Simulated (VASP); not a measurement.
Wanted: the native input for a VASP 6.6.1 run.

| Item | Value |
| --- | --- |
| Task | relaxation of cell and atoms |
| Functional | RPBE |
| Dispersion | D3(BJ) |
| Potentials or basis | VASP PAW PBE potentials, release 64 (Sb, Mg) |
| Cutoff | 600 eV |
| k mesh | 7 × 7 × 4 |
| Occupations | fermi-dirac, width 0.05 eV |
| Spin | no spin polarisation |
| Further INCAR settings | ALGO = Normal; EDIFF = 1e-07; IBRION = 2; EDIFFG = -0.01; NSW = 60; ISIF = 3 |

The structure of Mg3Sb2 lies in POSCAR:

```
Mg3Sb2
1.0
    4.5820000000      0.0000000000      0.0000000000
   -2.2910000000      3.9681284001      0.0000000000
    0.0000000000      0.0000000000      7.2440000000
Sb Mg
2 3
Direct
    0.6666666667      0.3333333333      0.7650000000
    0.3333333333      0.6666666667      0.2350000000
    0.0000000000      0.0000000000      0.0000000000
    0.6666666667      0.3333333333      0.3700000000
    0.3333333333      0.6666666667      0.6300000000
```

These files were run (other wordings do the same):

INCAR

```
SYSTEM = Mg3Sb2
ALGO = Normal ; EDIFF = 1E-7
EDIFFG = -0.01 ; ENCUT = 600
GGA = RP ; IBRION = 2
ISIF = 3 ; ISMEAR = -1
IVDW = 12 ; LASPH = .TRUE.
LCHARG = .FALSE. ; LREAL = .FALSE.
LWAVE = .FALSE. ; NELM = 100
NSW = 60 ; PREC = Accurate
SIGMA = 0.05
```

KPOINTS

```
k-points
0
G
  7 7 4
  0 0 0
```

Potentials or basis: VASP PAW PBE potentials, release 64 (Sb, Mg).

Run with:

```sh
$ cat potpaw_PBE.64/Sb/POTCAR potpaw_PBE.64/Mg/POTCAR > POTCAR
$ mpirun -np 1 vasp_std > vasp.out
```

Results of the run:

The relaxed volume is 20.34 Å³/atom and the relaxed cell is a = 4.298 Å, b = 4.298 Å, c = 6.355 Å, α = 90.00°, β = 90.00°, γ = 120.00°. The space group after relaxing (to 0.05 Å) is P-3m1 (No. 164), the energy gained by relaxing is 288.1 meV/atom and the ionic steps are 18. The pressure after relaxing is 0.0 GPa, the largest force after relaxing is 0.008 eV/Å and the band gap on the k mesh is none (metal or under the smearing width). The dispersion energy per atom is -2.219 eV.

Caveat: the volume moved by over 15 % at a fixed basis, so the end points are rough; the PAW data sets were made with another functional, which shifts forces and pressure a little; the volume moved by -23 % from the deposited cell, more than functionals usually miss; pairwise dispersion overbinds metals, which lowers pressure and volume.

It took 7.1 min on 1 thread of Intel(R) Xeon(R) Platinum 8559C (Emerald Rapids), with other jobs on the host, peak memory 0.38 GiB.
